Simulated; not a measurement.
Here is a calculation.

The input input.yaml:

```yaml
crystal:
  lattice:
    - [3.3385202152, 0.0, 0.0]
    - [-1.6692601076, 2.8912433174, 0.0]
    - [0.0, 0.0, 12.55107349]
  atoms:
    - { symbol: Ta, position: [0.0, 0.0, 0.75] }
    - { symbol: Ta, position: [0.0, 0.0, 0.25] }
    - { symbol: S, position: [0.3333333333, 0.6666666667, 0.37346722] }
    - { symbol: S, position: [0.6666666667, 0.3333333333, 0.87346722] }
    - { symbol: S, position: [0.6666666667, 0.3333333333, 0.62653278] }
    - { symbol: S, position: [0.3333333333, 0.6666666667, 0.12653278] }
hamiltonian:
  xc: pbe
  pseudopotentials: { kind: nc, accuracy: standard }
kpoints:
  mp_grid: { grid: [9, 9, 3] }
  band_path:
    path:
      - [[0.0, 0.0, 0.0], [0.5, 0.0, 0.0], [0.3333333333, 0.3333333333, 0.0], [0.0, 0.0, 0.0], [0.0, 0.0, 0.5], [0.5, 0.0, 0.5], [0.3333333333, 0.3333333333, 0.5], [0.0, 0.0, 0.5]]
      - [[0.5, 0.0, 0.5], [0.5, 0.0, 0.0]]
      - [[0.3333333333, 0.3333333333, 0.0], [0.3333333333, 0.3333333333, 0.5]]
    npoints: 14
scf:
  occupations: { method: fermi_dirac, width: 0.05 }
  n_extra_bands: 15
output:
  forces: true
  stress: true
  eigenvalues: true
  fatbands: true
```

Potentials or basis: PseudoDojo standard (PBE files).

Run with:

```bash
$ dft run input.yaml --threads 2 --pin off --max-ram 5120MiB --backend cpu --events-out ev --progress --plain --runs-dir out
```

Problem. Estimate the pressure.

Solution. 1.4 GPa.

Problem. Predict the largest force.

Solution. 0.192 eV/Å.

Forces in eV/Å, atoms in the order of the input:
```
Ta   0.000  0.000  0.000
Ta   0.000  0.000  0.000
S    0.000  0.000  0.192
S    0.000  0.000  0.192
S    0.000  0.000 -0.192
S    0.000  0.000 -0.192
```

Caveat: spin-orbit coupling is left out, which moves the levels of the heavy elements; this functional lacks dispersion, which binds the layers, so the pressure and a relaxed spacing across them are unreliable.

Time and hardware: the PBE band structure behind this (6 atoms in its input) took 44 s of wall time on 2 threads of Arm Neoverse V1, with a peak memory of 0.94 GiB. The host was shared with other jobs. The program was a development build.
